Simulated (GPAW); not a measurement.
Runs of GPAW 26.7.0 on MgSe. Symmetry: P6_3mc, No. 186, hexagonal system. The conventional cell has a = 4.221 Å, b = 4.221 Å, c = 6.817 Å, α = 90.00°, β = 90.00°, γ = 120.00°. Around Se (site symmetry 3m) lie 4 Mg at 2.57 to 2.58 Å. Mg (site symmetry 3m) has 4 Se at 2.57 to 2.58 Å as nearest neighbours. The cell comes from a database or a generator and needn't be the stable form of this composition.

```csv
task,level,potentials or basis,cell,k mesh,band path,band points,gap on the mesh (eV),pressure (GPa),largest force (eV/Å)
single point,PBE,"GPAW PAW data sets (gpaw-data 1.2.1), pw","atoms moved at random, drawn with an rms of 0.05 Å",7 × 7 × 4,-,-,2.68,1.2,0.35
band structure,PBE,"GPAW PAW data sets (gpaw-data 1.2.1), pw",as given,6 × 6 × 3,"GMKGALHA,LM,KH",100,2.68,(a),0.01
band structure,LDA,"the program's PAW data sets (release 1.2.1) made for this functional, pw",as given,6 × 6 × 3,"GMKGALHA,LM,KH",100,2.40,-1.8,0.01
band structure,PBEsol,"PAW data sets generated in the run's folder for this functional, pw",as given,6 × 6 × 3,"GMKGALHA,LM,KH",100,(b),-0.2,0.01
```

Alike in all rows: no spin polarisation; cutoff (eV) 800; smearing fermi-dirac 0.05 eV.

Task: Fill in the values left out.

Result: (a) 1.1; (b) 2.53.

A k mesh can miss the band edges, and the runs leave out spin-orbit coupling on Se.

Wall times with 4 atoms in the input: PBE single point, 4.4 min; PBEsol band structure, 4.8 min; PBE band structure, 5.3 min; LDA band structure, 5.9 min. They ran on one thread of Intel Xeon at 2.7 GHz. The times give a sense of scale, and aren't a controlled comparison. The hosts were shared, so the times are rough.
